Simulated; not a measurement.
Cu3Pt:

```
Pt Cu
1.0
     3.71000    0.00000    0.00000
     0.00000    3.71000    0.00000
     0.00000    0.00000    3.71000
Pt Cu
1 3
Cartesian
  0.0000 0.0000 0.0000
  1.8550 1.8550 0.0000
  1.8550 0.0000 1.8550
  0.0000 1.8550 1.8550
```

```yaml
Program: an electronic-structure code
Task: single point
Functional: PBE
Potentials_or_basis: built-in PAW
Cutoff: "420 eV (not typed: the program's choice for these potentials)"
k_mesh: 7 × 7 × 7
Occupations: fermi-dirac, width 0.05 eV
Spin: no spin polarisation
```

On this cell: pressure 2.7 GPa; largest force zero by symmetry; band gap on the k mesh none (metal or under the smearing width).

The same run follows on a disturbed copy (atoms moved at random, drawn with an rms of 0.05 Å):

```
Pt Cu
1.0
     3.71000    0.00000    0.00000
     0.00000    3.71000    0.00000
     0.00000    0.00000    3.71000
Pt Cu
1 3
Direct
  0.00871 0.99377 0.99237
  0.50309 0.50431 0.00551
  0.48735 0.00597 0.50376
  0.01087 0.50493 0.52404
```

Problem. What does the disturbed cell give?

Solution. The energy (extrapolated to zero smearing) moves by +22.1 meV/atom; pressure 3.8 GPa; largest force 1.185 eV/Å; band gap on the k mesh none (metal or under the smearing width).

Forces in eV/Å, atoms in the order of the input:
```
Pt  -0.579  0.470  0.921
Cu   0.219 -0.208  0.172
Cu   0.657 -0.014 -0.265
Cu  -0.297 -0.248 -0.829
```

Stress tensor (GPa, compression positive):
```
 3.50 -0.07 -0.34
-0.07  4.10  0.52
-0.34  0.52  3.90
```

Run times: of two timed runs behind this (PBE single point; inputs of 4 atoms), the shorter took 1.7 s of wall time and the longer 18 s, on 2 threads of Arm Neoverse V1. Launch command: `dft run input.yaml --threads 2 --pin off --max-ram 5120MiB --backend cpu --events-out ev --progress --plain --runs-dir out`. The hosts were shared, so the times are rough. The program was a development build.
